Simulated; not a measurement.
# Te2Mo: random displacements

This session takes Te2Mo and sets out to compute energies and forces of randomly disturbed cells.

Computed with an electronic-structure code (DFT PBEsol, scalar-relativistic, plane waves, PAW, unless a step's input says otherwise).

1 further run of the same task is left out (set aside as unsound or not needed).

**What is known from experiment.**

Refinement of the X-ray pair distribution function of a ground, Te-flux-grown powder at 300 K gives a = 3.5186 Å and c = 13.9631 Å [11]. The smallest, indirect gap was measured in three ways on crystals grown by chemical vapour transport: 0.83 ± 0.05 eV from the threshold voltages of ionic-liquid-gated flakes at 270 K, 0.88 ± 0.05 eV from the extrapolated optical absorption edge at room temperature, and 0.96 ± 0.02 eV from tunnelling band onsets at 77 K [3]. The errors stand for band tails, the unknown energy of the phonon involved and sample-to-sample scatter, respectively [3]. Cooling widens the gap, which may explain part of the higher tunnelling value. Ellipsometry on exfoliated multilayers places the A exciton at 1.062 eV [10]; this is a bound state, so it lies below the direct quasiparticle gap. At 1550 nm the refractive index is about 4.84 in-plane and 3.3 out-of-plane [10], the latter being harder to determine by this technique. Photoemission from bulk-like flakes at 30–40 K gives a valence-band splitting at K of 252 meV, larger than in the monolayer and bilayer [8]. The splitting contains both spin-orbit and interlayer coupling, so a scalar-relativistic calculation is no match for it. The hole mass fitted at K along Γ–K is 1.56 m₀, about 2.5 times the value calculated in the same paper [8]; it depends on the fit range and should be used with caution.

Room-temperature Raman spectra of commercial crystals show E₂g² at 26.9, E₁g at 119.6 (edge plane only), A₁g at 173.3 and E₂g¹ at 234.0 cm⁻¹ with 632.8 nm excitation [1]. With 488 nm excitation, A₁g is at 174.47 cm⁻¹ and the high-frequency in-plane mode, there labelled E₂g², at 235.80 cm⁻¹ [2]; the two sets thus differ by 1–2 cm⁻¹. Bands at 143.3, 183.4, 201.7 and 207.4 cm⁻¹ are assigned to second-order processes at M [1] and are not zone-centre frequencies. The silent bulk modes B₂g (40.3 cm⁻¹), E₂u (117.2 cm⁻¹) and B₁u (168.9 cm⁻¹) are derived from a force-constant fit to N-layer Raman data [4]. The infrared-active E₁u mode appears at 235 cm⁻¹ in absorption spectra taken under pressure [5]. Resistivity indicates metallization at 15 GPa [6]. Muon spin rotation finds a local field that saturates at 200 mT at low temperature, read as long-range magnetic order below about 40 K [11]. A later study concludes that the host has no intrinsic magnetic order and that the signal comes from a magnetic muonium state [7]; on that reading the field does not describe the undisturbed crystal. In a few-layer film on sapphire with Te:Mo = 1.91, the Mo 3d₅/₂ and 3d₃/₂ binding energies are 227.8 and 230.9 eV, and those of Te 3d₅/₂ and 3d₃/₂ are 572.4 and 582.8 eV [9]. The separation of the two 3d₅/₂ levels, 344.7 eV [9], does not depend on the energy reference and is the safer quantity to compare.

Sources

[1] "Polarization analysis of first- and second-order Raman scattering from MoTe$_2$ single crystal" (2016, arXiv:1612.06218)
[2] "MBE growth of 2H-MoTe2 and 1T'-MoTe2 on 3D substrates" (2017, arXiv:1705.00651)
[3] "Surface transport and band gap structure of exfoliated 2H-MoTe$_2$ crystals" (2014, arXiv:1407.1219)
[4] "Unified description of the optical phonon modes in $N$-layer MoTe$_2$" (2015, arXiv:1509.02823)
[5] "Broadband infrared study of pressure-tunable Fano resonance and metallization transition in 2H-MoTe2" (2022, doi:10.1038/s41598-022-22089-0)
[6] "Superconductivity in Weyl Semimetal Candidate MoTe2" (2015, arXiv:1508.03502)
[7] "Hydrogen-impurity induced unconventional magnetism in semiconducting molybdenum ditelluride" (2022, arXiv:2206.03051)
[8] "Direct Measurement of the Electronic Structure and band gap nature of atomic-layer-thick 2H-MoTe2" (2020, arXiv:2001.05894)
[9] "Structural and Electrical Properties of MoTe$_2$ and MoSe$_2$ Grown by Molecular Beam Epitaxy" (2016, arXiv:1603.02656)
[10] "Optical Constants of Several Multilayer Transition Metal Dichalcogenides Measured by Spectroscopic Ellipsometry in the 300–1700 nm Range: High Index, Anisotropy, and Hyperbolicity" (2022, doi:10.1021/acsphotonics.2c00433)
[11] "Magnetism in Semiconducting Molybdenum Dichalcogenides" (2017, arXiv:1711.05392)

The runs below aren't set against these values.

## 1. The system as given

It takes space group P6_3/mmc (No. 194, hexagonal). Conventional cell: a = 3.494 Å, b = 3.494 Å, c = 14.009 Å, α = 90.00°, β = 90.00°, γ = 120.00°. Te (site symmetry 3m) has 3 Mo at 2.71 Å as nearest neighbours. Mo (site symmetry -6m2) has 6 Te at 2.71 Å as nearest neighbours.

Coordinates:

```
Te Mo
1.0
     3.49399    0.00000    0.00000
    -1.74700    3.02589    0.00000
     0.00000    0.00000   14.00854
Te Mo
4 2
Direct
  0.33333 0.66667 0.62113
  0.66667 0.33333 0.12113
  0.33333 0.66667 0.87887
  0.66667 0.33333 0.37887
  0.33333 0.66667 0.25000
  0.66667 0.33333 0.75000
```

This cell was relaxed beforehand with the same method: volume 24.68 Å³/atom, gap on the mesh 0.77 eV.

## 2. Zero of energy

The reference gives a free energy of -37402.7172 eV, pressure 0.00 GPa, largest force 0.000 eV/Å and gap on the mesh 0.77 eV. It was computed beforehand with the settings of the runs below.

## 3. The scan: random displacements

All atoms are moved at random with no net shift, in some cells together with a random strain.

## 4. rms move = 0.053 Å

Contents of input.yaml:

```yaml
crystal:
  lattice:
    - [3.2426147447, 0.059970224, -0.0054058125]
    - [-1.5693716348, 2.9629300932, 0.1569961228]
    - [-0.021673629, 0.7143102113, 13.6803209483]
  atoms:
    - { symbol: Te, position: [0.3490761903, 0.673651964, 0.6197109624] }
    - { symbol: Te, position: [0.6510691522, 0.3148212804, 0.1223070374] }
    - { symbol: Te, position: [0.341539373, 0.6767650963, 0.8809426168] }
    - { symbol: Te, position: [0.6559348096, 0.3285173019, 0.3746034719] }
    - { symbol: Mo, position: [0.3450831169, 0.679876686, 0.251883267] }
    - { symbol: Mo, position: [0.6572973579, 0.3263676713, 0.7505526445] }
basis:
  ecutwfc: 420
kpoints:
  mp_grid: { grid: [12, 12, 2] }
hamiltonian:
  xc: pbesol
scf:
  occupations: { method: gaussian, width: 0.05 }
output:
  forces: true
  stress: true
  eigenvalues: true
```

On the command line:

```
$ dft run input.yaml --threads 2 --pin off --max-ram 5120MiB --backend cpu --events-out ev --progress --plain --runs-dir out
```

Output (excerpt; [...] marks lines left out):

```text
Warning: RAYON_NUM_THREADS=2 ignored (pool sized by the plan → 2); use --threads N
[...]
Pseudopotentials: kind: paw
Pseudopotential: Te, paw, valence charge 16, recommended cutoff 420 eV (normal), Te.paw
Pseudopotential: Mo, paw, valence charge 14, recommended cutoff 420 eV (normal), Mo.paw
Functional definition: PBEsol
[...]
Crystal: 6 atoms, lattice volume = 132.365 Å³
Basis set: ecut = 420 eV, 2607 PW (Γ), exchange–correlation on 48×48×192 points (8 copies of the dense FFT grid, shifted against one another)
Bands: 56, of which v1, the nominal top of the filled ones, is band 46 counted from 1 (45 counted from 0)
Symmetry: 1 space group operations
Space group: P1 (ITA 1), of the structure as read, at distance tolerance 5.1e-5 Å
k-points: 148 of 288 (time reversal used)
[...]
SCF iter   1: F=—  HF=-37400.932175 eV  |F-HF|=—  |Δ(HF+E_count)|=         —  Δρ=6.56e-3  dr2=5.60e-2  ethr=1.77e-3  ⟨swp⟩=7.3  Hψ=32299  notcnv=0  defer=17
[...]
SCF iter   9: F=-37400.927535 eV  HF=-37400.927535 eV  |F-HF|=1.23e-9  |Δ(HF+E_count)|=   4.37e-8  Δρ=1.78e-6  dr2=5.06e-9  ethr=1.09e-10  ⟨swp⟩=9.5  Hψ=29011  notcnv=0
[...]
SCF converged after 9 iterations
Free energy (F): -37400.927535 eV
[...]
E sigma→0 (E₀):  -37400.927455 eV
Entropy (-TS):   -0.000160 eV (-0.027 meV/atom)
Fermi energy:    15.185828 eV
[...]
--- Forces (eV/Å), atoms counted from 1 ---
  atom   1  Te    -1.00251281     1.26016335    -1.67868770
  atom   2  Te     0.35964399     2.44984073    -2.07954972
  atom   3  Te    -0.32487837    -1.86460622     1.46517488
  atom   4  Te     1.13496111    -1.64428202     3.63263020
  atom   5  Mo    -1.47554069    -0.77756872    -1.53829149
  atom   6  Mo     1.30832688     0.57645171     0.19872582
[...]
--- Stress (GPa, compression-positive) ---
       21.003738      -4.077334       2.853687
       -4.077334      13.534756     -16.833079
        2.853687     -16.833079      19.860708
  P = ⅓ Tr σ = 18.1331 GPa (181.331 kbar)
--- Band table (eV; the first three rows and the last of 148) ---
[...]
```

It took 80 s on 2 threads of Intel Xeon at 2.50GHz (Skylake/Cascade Lake), shared host; peak memory 0.96 GiB.

## 5. At rms move = 0.344 Å

Contents of input.yaml:

```yaml
crystal:
  lattice:
    - [3.4939942427, 0.0, 0.0]
    - [-1.7469971213, 3.0258877748, 0.0]
    - [0.0, 0.0, 14.0085389608]
  atoms:
    - { symbol: Te, position: [0.2130250393, 0.631916991, 0.6237689491] }
    - { symbol: Te, position: [0.6967858373, 0.276975127, 0.1181796214] }
    - { symbol: Te, position: [0.3971311986, 0.7365893276, 0.8612375351] }
    - { symbol: Te, position: [0.6784097277, 0.3115676003, 0.4059650396] }
    - { symbol: Mo, position: [0.2840314778, 0.6733483338, 0.2260510966] }
    - { symbol: Mo, position: [0.7306167192, 0.3696026203, 0.7647977583] }
basis:
  ecutwfc: 420
kpoints:
  mp_grid: { grid: [12, 12, 2] }
hamiltonian:
  xc: pbesol
scf:
  occupations: { method: gaussian, width: 0.05 }
output:
  forces: true
  stress: true
  eigenvalues: true
```

On the command line:

```
$ dft run input.yaml --threads 2 --pin off --max-ram 5120MiB --backend cpu --events-out ev --progress --plain --runs-dir out
```

Output (excerpt; [...] marks lines left out):

```text
Warning: RAYON_NUM_THREADS=2 ignored (pool sized by the plan → 2); use --threads N
[...]
Pseudopotentials: kind: paw
Pseudopotential: Te, paw, valence charge 16, recommended cutoff 420 eV (normal), Te.paw
Pseudopotential: Mo, paw, valence charge 14, recommended cutoff 420 eV (normal), Mo.paw
Functional definition: PBEsol
[...]
Crystal: 6 atoms, lattice volume = 148.104 Å³
Basis set: ecut = 420 eV, 2849 PW (Γ), exchange–correlation on 48×48×192 points (8 copies of the dense FFT grid, shifted against one another)
Bands: 56, of which v1, the nominal top of the filled ones, is band 46 counted from 1 (45 counted from 0)
Symmetry: 1 space group operations
Space group: P1 (ITA 1), of the structure as read, at distance tolerance 5.3e-5 Å
k-points: 148 of 288 (time reversal used)
[...]
SCF iter   1: F=—  HF=-37397.436877 eV  |F-HF|=—  |Δ(HF+E_count)|=         —  Δρ=6.88e-3  dr2=5.54e-1  ethr=1.77e-3  ⟨swp⟩=7.1  Hψ=32056  notcnv=0  defer=60
[...]
SCF iter   8: F=-37397.402922 eV  HF=-37397.402922 eV  |F-HF|=5.46e-10  |Δ(HF+E_count)|=   1.70e-9  Δρ=2.19e-6  dr2=7.39e-9  ethr=1.09e-10  ⟨swp⟩=11.9  Hψ=34783  notcnv=0
[...]
SCF converged after 8 iterations
Free energy (F): -37397.402922 eV
[...]
E sigma→0 (E₀):  -37397.399813 eV
Entropy (-TS):   -0.006218 eV (-1.036 meV/atom)
Fermi energy:    12.922235 eV
[...]
--- Forces (eV/Å), atoms counted from 1 ---
  atom   1  Te     2.50458049     1.22723315    -1.64036213
  atom   2  Te    -2.86993865     0.95518789    -5.11863423
  atom   3  Te     0.93055013    -2.12100698     7.41667113
  atom   4  Te    -0.30182998     0.13297851    -2.05609120
  atom   5  Mo     3.11162986    -1.08581282     7.07596168
  atom   6  Mo    -3.37499842     0.89141630    -5.67753394
[...]
--- Stress (GPa, compression-positive) ---
        6.578508       6.264133       0.377071
        6.264133      15.261744      -6.697738
        0.377071      -6.697738      16.349831
  P = ⅓ Tr σ = 12.7300 GPa (127.300 kbar)
--- Band table (eV; the first three rows and the last of 148) ---
[...]
```

Wall time 1.7 min (2 threads of Intel Xeon at 2.50GHz (Skylake/Cascade Lake), shared host); peak memory 1 GiB.

## 6. At rms move = 0.217 Å

Contents of input.yaml:

```yaml
crystal:
  lattice:
    - [3.4939942427, 0.0, 0.0]
    - [-1.7469971213, 3.0258877748, 0.0]
    - [0.0, 0.0, 14.0085389608]
  atoms:
    - { symbol: Te, position: [0.2534853872, 0.6756554969, 0.623408525] }
    - { symbol: Te, position: [0.6887071335, 0.301402919, 0.1167438015] }
    - { symbol: Te, position: [0.3191041688, 0.7124646174, 0.8838551223] }
    - { symbol: Te, position: [0.7251223335, 0.3062230046, 0.3882552503] }
    - { symbol: Mo, position: [0.3468890513, 0.6763734934, 0.2506426721] }
    - { symbol: Mo, position: [0.6666919258, 0.3278804687, 0.7370946287] }
basis:
  ecutwfc: 420
kpoints:
  mp_grid: { grid: [12, 12, 2] }
hamiltonian:
  xc: pbesol
scf:
  occupations: { method: gaussian, width: 0.05 }
output:
  forces: true
  stress: true
  eigenvalues: true
```

On the command line:

```
$ dft run input.yaml --threads 2 --pin off --max-ram 5120MiB --backend cpu --events-out ev --progress --plain --runs-dir out
```

Output (excerpt; [...] marks lines left out):

```text
Warning: RAYON_NUM_THREADS=2 ignored (pool sized by the plan → 2); use --threads N
[...]
Pseudopotentials: kind: paw
Pseudopotential: Te, paw, valence charge 16, recommended cutoff 420 eV (normal), Te.paw
Pseudopotential: Mo, paw, valence charge 14, recommended cutoff 420 eV (normal), Mo.paw
Functional definition: PBEsol
[...]
Crystal: 6 atoms, lattice volume = 148.104 Å³
Basis set: ecut = 420 eV, 2849 PW (Γ), exchange–correlation on 48×48×192 points (8 copies of the dense FFT grid, shifted against one another)
Bands: 56, of which v1, the nominal top of the filled ones, is band 46 counted from 1 (45 counted from 0)
Symmetry: 1 space group operations
Space group: P1 (ITA 1), of the structure as read, at distance tolerance 5.3e-5 Å
k-points: 148 of 288 (time reversal used)
[...]
SCF iter   1: F=—  HF=-37401.229149 eV  |F-HF|=—  |Δ(HF+E_count)|=         —  Δρ=6.27e-3  dr2=1.46e-1  ethr=1.77e-3  ⟨swp⟩=7.6  Hψ=32534  notcnv=0  defer=15
[...]
SCF iter  10: F=-37401.218133 eV  HF=-37401.218133 eV  |F-HF|=2.60e-8  |Δ(HF+E_count)|=   2.53e-8  Δρ=2.58e-6  dr2=3.71e-8  ethr=1.09e-10  ⟨swp⟩=11.2  Hψ=32988  notcnv=0
[...]
SCF converged after 10 iterations
Free energy (F): -37401.218133 eV
[...]
E sigma→0 (E₀):  -37401.217442 eV
Entropy (-TS):   -0.001381 eV (-0.230 meV/atom)
Fermi energy:    12.973292 eV
[...]
--- Forces (eV/Å), atoms counted from 1 ---
  atom   1  Te     3.17354105     0.31255235    -3.82907730
  atom   2  Te    -0.61770664     0.79442066     0.77816127
  atom   3  Te     0.56569932    -0.66673235    -1.56779946
  atom   4  Te    -1.05651411     0.46729061    -1.01364950
  atom   5  Mo     1.56327423    -1.24627426     0.19973068
  atom   6  Mo    -3.62829924     0.33874029     5.43271162
[...]
--- Stress (GPa, compression-positive) ---
       -0.703574       3.849017      -4.840050
        3.849017       1.650940      -2.343858
       -4.840050      -2.343858      -0.186589
  P = ⅓ Tr σ = 0.2536 GPa (2.536 kbar)
--- Band table (eV; the first three rows and the last of 148) ---
[...]
```

Wall time 1.8 min (2 threads of Intel Xeon at 2.50GHz (Skylake/Cascade Lake), shared host); peak memory 1 GiB.

## 7. The scan collected

All points in order; energies are free energies above the reference cell:

| rms move (Å) | ΔE (meV/atom) | largest force (eV/Å) | shortest distance (Å) | pressure (GPa) | gap on the mesh (eV) |
| --- | --- | --- | --- | --- | --- |
| 0.000 | 0.0 | 0.00 | 2.71 | 0.0 | 0.77 |
| 0.053 | 298.3 | 4.15 | 2.44 | 18.1 | 0.08 |
| 0.217 | 249.8 | 6.54 | 2.39 | 0.3 | 0.00 |
| 0.344 | 885.7 | 7.81 | 2.35 | 12.7 | 0.00 |

Where the gap reads zero, the mesh chosen for the insulator is on the coarse side.

## 8. What came out

```
      quantity                                     value
costliest cell  885.7 meV/atom at an rms move of 0.344 Å
```

The cost runs from 249.8 to 885.7 meV/atom. Energy over the square of the rms move lies between 5.3 and 107.4 eV/Å² per atom; a harmonic solid under isotropic random moves would keep it roughly constant, while strain and close contacts change it. The gap on the mesh, 0.77 eV at the start, reads zero at rms move = 0.217. These runs have no spin-orbit coupling; with Te it would split and shift bands. Layers here are held mostly by dispersion, which this level lacks, so their spacing and the stiffness across them are unreliable there.
